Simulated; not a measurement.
## ZnSe: pressure against volume

ZnSe, F-43m, a = 5.666 Å. The program: r2SCAN, PAW, 500 eV, Γ-centred 8×8×8 mesh on 2 atoms, Gaussian smearing 0.02 eV; no spin polarisation. Symmetry fixes shape and atoms, so the cell is only scaled; pressure is positive in compression.

```tsv
V (Å³/atom)	P (GPa)
21.372	4.61
22.054	2.11
22.736	-0.02
23.418	?
24.100	-3.36
```

Take V0 = 22.736 Å³/atom, count pressures from its P0 = -0.02 GPa, fit the third-order Birch–Murnaghan form to the other rows, and predict the missing pressure.

With the Eulerian strain f = ½[(V0/V)^(2/3) − 1] and y = (P − P0)/[3f(1 + 2f)^(5/2)], the form is the line y = B0 + 1.5 B0 (B0′ − 4) f. Rows (f, y): 0.02105, 66.1; 0.01026, 65.8; -0.01905, 64.4. Means f = 0.004087, y = 65.433; Σ(Δf)² = 0.0008612, ΣΔfΔy = 0.03748; the slope is their ratio. y = 65.26 + 43.52 f GPa, so B0 = 65.3 GPa and B0′ = 4 + 2 × (43.52)/(3 × 65.26) = 4.44. At V = 23.418, f = -0.00976, y = 64.84 and P = -1.83 GPa. The run gave -1.82 GPa, so the fit is 0.01 GPa too low, a small miss on the scale of the series.

Timing: 5 of the runs behind this (inputs of 2 atoms) needed 5.8 to 8.5 s of wall time each (median 7.2 s), on 1 to 2 threads of Arm Neoverse V1 or Intel Xeon 6975P-C (Granite Rapids). The hosts were shared with other jobs. The program was a development build.
